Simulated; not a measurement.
# PtTeSe (TePtSe-type): one cell under locks on the spin, part 3 of 3

What does it cost to force the spins of PtTeSe (TePtSe-type) into other sizes and orders? Cell and atoms stay fixed.

DFT PBEsol+U (U = 4 eV, J = 0.5 eV on Pt d), plane waves, PAW, no spin–orbit coupling unless a run says so. Earlier steps stand in the parts before.

**5. Ferrimagnetic site moments held at first, then free**

input.yaml

```yaml
crystal:
  lattice:
    - [3.9076679, 0.0, 0.0]
    - [-1.95383395, 3.38413967, 5.34241515]
    - [0.0, 0.0, 10.6848303]
  atoms:
    - { symbol: Pt, position: [0.3333333333, 0.6666666667, 0.1629094967], spin: 4.0 }
    - { symbol: Se, position: [0.6666666667, 0.3333333333, 0.2107826683] }
    - { symbol: Te, position: [0.0, 0.0, 0.126307335] }
    - { symbol: Pt, position: [0.3333333333, 0.6666666667, 0.6629094967], spin: -1.6 }
    - { symbol: Se, position: [0.6666666667, 0.3333333333, 0.7107826683] }
    - { symbol: Te, position: [0.0, 0.0, 0.626307335] }
basis:
  ecutwfc: 420
  ecutrho_ratio: 4
kpoints:
  mp_grid: { grid: [6, 6, 6] }
hamiltonian:
  xc: pbesol
  hubbard:
    sites:
      - { site: 0, l: d, u: 4.0, j: 0.5 }
      - { site: 3, l: d, u: 4.0, j: 0.5 }
scf:
  occupations: { method: gaussian, width: 0.05 }
  lower_state_search: "off"
  max_iter: 150
output:
  forces: true
  stress: true
  eigenvalues: true
  populations: true
  hubbard: { sites: [{ site: 0, l: d }, { site: 3, l: d }] }
magnetization:
  spin_polarized: true
  spin_locking: { lock_spins: true, n_iters: 12 }
```

The lock is temporary (n_iters 12) and is released on the way.

Started as:

```console
dft run input.yaml --threads 4 --pin off --max-ram 6144MiB --backend cpu --events-out ev --progress --plain --runs-dir out
```

Log, shortened:

```text
Warning: output.stress: scf.convergence.dr2_threshold = 1e-7 eV (the SCF's general default) is looser than the 6e-10 eV advised for a printed stress (1e-10 eV for each atom of the cell: 6). What an SCF threshold leaves in a stress goes as its square root, and in the free energy as the [...]
Warning: RAYON_NUM_THREADS=4 ignored (pool sized by the plan → 4); use --threads N
Pt: projections on atomic orbitals take those of the free atom [Kr 4d10 4f14] 5s2 5p6 5d9 6s1, of charge +0.00 (hamiltonian.pseudopotentials.projection_atoms); the dataset's partial waves leave at most 9.1e-5 of an orbital's norm unspanned inside its sphere
[...]
WARN: the starting moments were not kept: the SCF closed with an absolute magnetisation of 1.4e-5 μB, where they sum to 5.6 μB in size (2 sites). That is at most 0.1 of that sum. Measured as dr2_m measures the in/out step, that magnetisation stands 4.1e-11 eV from none, at or under the [...]
  Pt0 d_5D dn     Tr n = 4.4802  λ = 0.769 0.770 0.979 0.981 0.981  [yz 0.63 E(1.00)/A'(1.00) | xz 0.63 E(1.00)/A''(1.00) | z2 0.98 A1(0.98)/A'(1.00) | 2× xy 0.31 E(0.99)/A'(0.50)]
  Pt3 d_5D: site group C3v (3m); on the run's cell Cs (m)
  Pt3 d_5D up     Tr n = 4.4802  λ = 0.769 0.770 0.979 0.981 0.981  [yz 0.63 E(1.00)/A'(1.00) | xz 0.63 E(1.00)/A''(1.00) | z2 0.98 A1(0.98)/A'(1.00) | 2× xy 0.31 E(0.99)/A'(0.50)]
  Pt3 d_5D dn     Tr n = 4.4802  λ = 0.769 0.770 0.979 0.981 0.981  [yz 0.63 E(1.00)/A'(1.00) | xz 0.63 E(1.00)/A''(1.00) | z2 0.98 A1(0.98)/A'(1.00) | 2× xy 0.31 E(0.99)/A'(0.50)]
  Tr n, λ and their labels are of the run-group-symmetrised matrices; stabiliser: 8 of 8 elements of G0×{1,Θ} (closed), max defect 6.6e-6 at τ = 1.2e-4
```

Run time: 1.8 min. Hardware: 4 threads of Intel Xeon Platinum 8259CL at 2.50GHz (Skylake/Cascade Lake), shared host; peak memory 1.4 GiB.

Result: no gap, pressure -2.3 GPa, no moment over 0.05 μB in any sphere, largest force component 0.10 eV/Å, 2 symmetry operations imposed.

How the shells are filled (orbitals counted by the eigenvalues of the occupation matrices):

```tsv
shell	channel	electrons	over 0.8	0.2 to 0.8	under 0.2
Pt 5d (atom 1)	up	4.48	3	2	0
Pt 5d (atom 1)	down	4.48	3	2	0
```

**6. Total moment held at first, then free, 4.00 μB per cell**

input.yaml, as its differences from that of step 5:

```diff
@@ -6,6 +6,6 @@
   atoms:
-    - { symbol: Pt, position: [0.3333333333, 0.6666666667, 0.1629094967], spin: 4.0 }
+    - { symbol: Pt, position: [0.3333333333, 0.6666666667, 0.1629094967], spin: 2.0 }
     - { symbol: Se, position: [0.6666666667, 0.3333333333, 0.2107826683] }
     - { symbol: Te, position: [0.0, 0.0, 0.126307335] }
-    - { symbol: Pt, position: [0.3333333333, 0.6666666667, 0.6629094967], spin: -1.6 }
+    - { symbol: Pt, position: [0.3333333333, 0.6666666667, 0.6629094967], spin: 2.0 }
     - { symbol: Se, position: [0.6666666667, 0.3333333333, 0.7107826683] }
@@ -35,2 +35,3 @@
   spin_polarized: true
-  spin_locking: { lock_spins: true, n_iters: 12 }
+  initial_magnetization: 4.0
+  spin_locking: { lock_magnetization: soft, n_iters: 6 }
```

The lock is temporary (n_iters 6) and is released on the way.

Started as:

```console
dft run input.yaml --threads 4 --pin off --max-ram 6144MiB --backend cpu --events-out ev --progress --plain --runs-dir out
```

Log, shortened:

```text
Warning: output.stress: scf.convergence.dr2_threshold = 1e-7 eV (the SCF's general default) is looser than the 6e-10 eV advised for a printed stress (1e-10 eV for each atom of the cell: 6). What an SCF threshold leaves in a stress goes as its square root, and in the free energy as the [...]
Warning: RAYON_NUM_THREADS=4 ignored (pool sized by the plan → 4); use --threads N
Pt: projections on atomic orbitals take those of the free atom [Kr 4d10 4f14] 5s2 5p6 5d9 6s1, of charge +0.00 (hamiltonian.pseudopotentials.projection_atoms); the dataset's partial waves leave at most 9.1e-5 of an orbital's norm unspanned inside its sphere
[...]
WARN: the starting moments were not kept: the SCF closed with an absolute magnetisation of 1.3e-5 μB, where they sum to 4 μB in size (2 sites). That is at most 0.1 of that sum. Measured as dr2_m measures the in/out step, that magnetisation stands 8.6e-12 eV from none, at or under the [...]
  Pt0 d_5D dn     Tr n = 4.4802  λ = 0.769 0.770 0.979 0.981 0.981  [yz 0.63 E(1.00)/A'(1.00) | xz 0.63 E(1.00)/A''(1.00) | z2 0.98 A1(0.98)/A'(1.00) | 2× xy 0.31 E(0.99)/A'(0.50)]
  Pt3 d_5D: site group C3v (3m); on the run's cell Cs (m)
  Pt3 d_5D up     Tr n = 4.4802  λ = 0.769 0.770 0.979 0.981 0.981  [yz 0.63 E(1.00)/A'(1.00) | xz 0.63 E(1.00)/A''(1.00) | z2 0.98 A1(0.98)/A'(1.00) | 2× xy 0.31 E(0.99)/A'(0.50)]
  Pt3 d_5D dn     Tr n = 4.4802  λ = 0.769 0.770 0.979 0.981 0.981  [yz 0.63 E(1.00)/A'(1.00) | xz 0.63 E(1.00)/A''(1.00) | z2 0.98 A1(0.98)/A'(1.00) | 2× xy 0.31 E(0.99)/A'(0.50)]
  Tr n, λ and their labels are of the run-group-symmetrised matrices; stabiliser: 8 of 8 elements of G0×{1,Θ} (closed), max defect 1.2e-6 at τ = 3.3e-5
```

Wall time 68 s (4 threads of Intel Xeon Platinum 8259CL at 2.50GHz (Skylake/Cascade Lake), shared host); peak memory 1.4 GiB.

Result: no gap, pressure -2.3 GPa, no moment over 0.05 μB in any sphere, largest force component 0.10 eV/Å, 4 symmetry operations imposed.

How the shells are filled (orbitals counted by the eigenvalues of the occupation matrices):

```tsv
shell	channel	electrons	over 0.8	0.2 to 0.8	under 0.2
Pt 5d (atom 1)	up	4.48	3	2	0
Pt 5d (atom 1)	down	4.48	3	2	0
```

**7. Antiferromagnetic start, free**

input.yaml

```yaml
crystal:
  lattice:
    - [3.9076679, 0.0, 0.0]
    - [-1.95383395, 3.38413967, 5.34241515]
    - [0.0, 0.0, 10.6848303]
  atoms:
    - { symbol: Pt, position: [0.3333333333, 0.6666666667, 0.1629094967], spin: 4.0 }
    - { symbol: Se, position: [0.6666666667, 0.3333333333, 0.2107826683] }
    - { symbol: Te, position: [0.0, 0.0, 0.126307335] }
    - { symbol: Pt, position: [0.3333333333, 0.6666666667, 0.6629094967], spin: -4.0 }
    - { symbol: Se, position: [0.6666666667, 0.3333333333, 0.7107826683] }
    - { symbol: Te, position: [0.0, 0.0, 0.626307335] }
basis:
  ecutwfc: 420
  ecutrho_ratio: 4
kpoints:
  mp_grid: { grid: [6, 6, 6] }
hamiltonian:
  xc: pbesol
  hubbard:
    sites:
      - { site: 0, l: d, u: 4.0, j: 0.5, starting_ns: [{ spin: up, occupation_matrix: s0up }, { spin: down, occupation_matrix: s0down }] }
      - { site: 3, l: d, u: 4.0, j: 0.5, starting_ns: [{ spin: up, occupation_matrix: s3up }, { spin: down, occupation_matrix: s3down }] }
    occupation_matrices:
      s0up:
        matrix:
          - [0.97, 0.0, 0.0, 0.0, 0.0]
          - [0.0, 0.97, 0.0, 0.0, 0.0]
          - [0.0, 0.0, 0.97, 0.0, 0.0]
          - [0.0, 0.0, 0.0, 0.97, 0.0]
          - [0.0, 0.0, 0.0, 0.0, 0.97]
      s0down:
        matrix:
          - [0.02, 0.0, 0.0, 0.0, 0.0]
          - [0.0, 0.37243, 0.0, 0.0, 0.45891]
          - [0.0, 0.0, 0.02, 0.0, 0.0]
          - [0.0, 0.0, 0.0, 0.02, 0.0]
          - [0.0, 0.45891, 0.0, 0.0, 0.61757]
      s3up:
        matrix:
          - [0.02, 0.0, 0.0, 0.0, 0.0]
          - [0.0, 0.37243, 0.0, 0.0, 0.45891]
          - [0.0, 0.0, 0.02, 0.0, 0.0]
          - [0.0, 0.0, 0.0, 0.02, 0.0]
          - [0.0, 0.45891, 0.0, 0.0, 0.61757]
      s3down:
        matrix:
          - [0.97, 0.0, 0.0, 0.0, 0.0]
          - [0.0, 0.97, 0.0, 0.0, 0.0]
          - [0.0, 0.0, 0.97, 0.0, 0.0]
          - [0.0, 0.0, 0.0, 0.97, 0.0]
          - [0.0, 0.0, 0.0, 0.0, 0.97]
    ns_hold: { iters: 8 }
scf:
  occupations: { method: gaussian, width: 0.05 }
  lower_state_search: "off"
  max_iter: 150
output:
  forces: true
  stress: true
  eigenvalues: true
  populations: true
  hubbard: { sites: [{ site: 0, l: d }, { site: 3, l: d }] }
  write_density: true
  write_potential: true
  elf: true
  volumetric_format: npy
magnetization:
  spin_polarized: true
```

The typed matrices put 0.97 on the chosen orbitals and 0.02 on the others, and are held for 8 cycles.

Started as:

```console
dft run input.yaml --threads 4 --pin off --max-ram 6144MiB --backend cpu --events-out ev --progress --plain --runs-dir out
```

Log, shortened:

```text
Warning: RAYON_NUM_THREADS=4 ignored (pool sized by the plan → 4); use --threads N
Pt: projections on atomic orbitals take those of the free atom [Kr 4d10 4f14] 5s2 5p6 5d9 6s1, of charge +0.00 (hamiltonian.pseudopotentials.projection_atoms); the dataset's partial waves leave at most 9.1e-5 of an orbital's norm unspanned inside its sphere
Se: projections on atomic orbitals take those of the free atom [Ar] 3d10 4s2 4p4, of charge +0.00 (hamiltonian.pseudopotentials.projection_atoms); the dataset's partial waves leave at most 2.3e-6 of an orbital's norm unspanned inside its sphere
[...]
WARN: the starting moments were not kept: the SCF closed with an absolute magnetisation of 5.4e-6 μB, where they sum to 8 μB in size (2 sites). That is at most 0.1 of that sum. Measured as dr2_m measures the in/out step, that magnetisation stands 5.3e-12 eV from none, at or under the [...]
WARN: hamiltonian.hubbard: on 2 of 4 specified blocks the occupation matrix of this SCF's result fails the test of the specified filling. At site 0 ↓ (sites count from 0 in the list of atoms of the cell that this SCF solves) the least filled combination of the orbitals specified full has [...]
  Pt3 d_5D: site group C3v (3m); on the run's cell Cs (m)
  Pt3 d_5D up     Tr n = 4.4802  λ = 0.769 0.770 0.979 0.981 0.981  [yz 0.63 E(1.00)/A'(1.00) | xz 0.63 E(1.00)/A''(1.00) | z2 0.98 A1(0.98)/A'(1.00) | 2× xy 0.31 E(0.99)/A'(0.50)]
  Pt3 d_5D dn     Tr n = 4.4802  λ = 0.769 0.770 0.979 0.981 0.981  [yz 0.63 E(1.00)/A'(1.00) | xz 0.63 E(1.00)/A''(1.00) | z2 0.98 A1(0.98)/A'(1.00) | 2× xy 0.31 E(0.99)/A'(0.50)]
  specified occupation → Pt3 d_5D up: matrix, ‖Δ‖_F = 1.7226, Tr Δ = -3.4302, displaced = 1.7151, d_λ = 1.7226; orbital distance = 0.7071
  specified occupation → Pt3 d_5D dn: matrix, ‖Δ‖_F = 0.2838, Tr Δ = +0.3698, displaced = 0.2157, d_λ = 0.2838; orbital distance = 0.0000
  Tr n, λ and their labels are of the run-group-symmetrised matrices; stabiliser: 8 of 8 elements of G0×{1,Θ} (closed), max defect 1.9e-6 at τ = 4.8e-5
```

It took 50 s on 4 threads of Intel Xeon Platinum 8259CL at 2.50GHz (Skylake/Cascade Lake), shared host; peak memory 1.3 GiB.

It ends with no gap, pressure -2.3 GPa, no moment over 0.05 μB in any sphere, largest force component 0.10 eV/Å, 2 symmetry operations imposed. The program reports that the typed filling wasn't kept.

The shells' filling, with natural orbitals sorted by occupation:

```tsv
shell	channel	electrons	over 0.8	0.2 to 0.8	under 0.2
Pt 5d (atom 1)	up	4.48	3	2	0
Pt 5d (atom 1)	down	4.48	3	2	0
```

Density in a lattice plane of the grid's cell (edges 3.91 and 10.68 Å, at 0.000 of the third edge), which holds Te.

Ten even steps from ' ' (0.03 e/Å³) to '@' (13.62 e/Å³):
```
                
                
                
                
                
..              
@@--          --
@@--          --
                
                
                
                
                
                
                
..              
@@--          --
@@--          --
                
                
```
Columns run along the first of these edges and rows up along the second, over one cell in 8 and 20 even steps from the bottom left corner. Atoms in the plane (fractional): Te at (0.00, 0.13), Te at (0.00, 0.63).

ELF in the same plane.

Ten even steps from ' ' (0.01) to '@' (0.72):
```
  ..::======::..
    --##@@##--  
    --##@@##--  
::....==##==....
@@%%--......--%%
**##%%--  --%%##
  ::##++..++##::
  ::**++--++**::
==++##======##++
====----------==
  ..::======::..
    --##@@##--  
    --##@@##--  
::....==##==....
@@%%--......--%%
**##%%--  --%%##
  ::##++..++##::
  ::**++--++**::
==++##======##++
====----------==
```
Columns run along the first of these edges and rows up along the second, over one cell in 8 and 20 even steps from the bottom left corner. Atoms in the plane (fractional): Te at (0.00, 0.13), Te at (0.00, 0.63).

Both are smooth fields of the valence electrons: close to the nuclei they are not physical.

Outside the cores ELF peaks at 0.86 beside Se, off the lines to its neighbours, 0.9 Å from Se; 0.80 on the Se–Pt line, 0.9 Å from Se; 0.80 in the shell around Se, 0.8 Å from Se.

ELF in the plane through atom 1 (Pt) and two of its nearest Se neighbours, 7.2 Å on a side, that atom in the middle and its first bond to the right.

Values, 10 rows by 13 columns:
```
0.28 0.26 0.28 0.20 0.46 0.71 0.74 0.51 0.09 0.51 0.60 0.55 0.51
0.52 0.67 0.59 0.28 0.79 0.40 0.56 0.77 0.18 0.45 0.70 0.63 0.58
0.45 0.57 0.49 0.27 0.65 0.65 0.75 0.65 0.11 0.07 0.23 0.27 0.14
0.35 0.52 0.52 0.26 0.20 0.37 0.32 0.26 0.15 0.33 0.61 0.61 0.29
0.51 0.22 0.16 0.44 0.38 0.54 0.65 0.54 0.32 0.78 0.54 0.72 0.74
0.58 0.14 0.08 0.48 0.39 0.53 0.65 0.54 0.32 0.73 0.47 0.68 0.68
0.53 0.61 0.56 0.41 0.21 0.32 0.39 0.43 0.20 0.27 0.53 0.49 0.28
0.07 0.13 0.11 0.05 0.20 0.51 0.35 0.31 0.45 0.33 0.49 0.59 0.45
0.54 0.73 0.66 0.20 0.36 0.55 0.04 0.03 0.49 0.36 0.58 0.67 0.53
0.58 0.74 0.71 0.27 0.13 0.63 0.58 0.54 0.48 0.27 0.31 0.31 0.33
```
Atoms in the plane (Å from the middle): Pt (-2.9, 2.6), Se (-0.4, 2.6), Pt (0.0, 0.0), Te (-2.6, -0.1), Se (2.6, 0.0), Pt (2.9, -2.6), Te (0.3, -2.6).

**8. The states in order of energy**

The summary covers parts 1 to 3.

Energies count from the lowest free state and have the smearing extrapolated to zero.

| start | energy (meV/atom) | gap (eV) | pressure (GPa) | largest moment (μB) | SCF cycles | time |
| --- | --- | --- | --- | --- | --- | --- |
| ferromagnetic start, free, natural orbitals of the symmetric run filled by rank | 0.0 | metal | -2.3 | 0.00 | 23 | 85 s |
| total moment held at first, then free, 4.00 μB per cell | 0.0 | metal | -2.3 | 0.00 | 20 | 68 s |
| ferrimagnetic site moments held at first, then free | 0.0 | metal | -2.3 | 0.00 | 35 | 1.8 min |
| antiferromagnetic start, free | 0.0 | metal | -2.3 | 0.00 | 22 | 50 s |
| ferromagnetic start, free, symmetry kept, no search | 0.0 | metal | -2.3 | 0.00 | 17 | 61 s |
| total moment locked, 6.00 μB per cell [held] | 886.5 | metal | 6.0 | 0.71 | 22 | 84 s |

The 5 free runs end within about 1 meV/atom of each other. The cheapest of the held states, «total moment locked, 6.00 μB per cell», lies +887 meV/atom from the lowest free state; part of that can come from another filling of the orbitals. The lowest state found need not be the ground state, and the geometry wasn't relaxed for any of them. Spin–orbit coupling is left out.
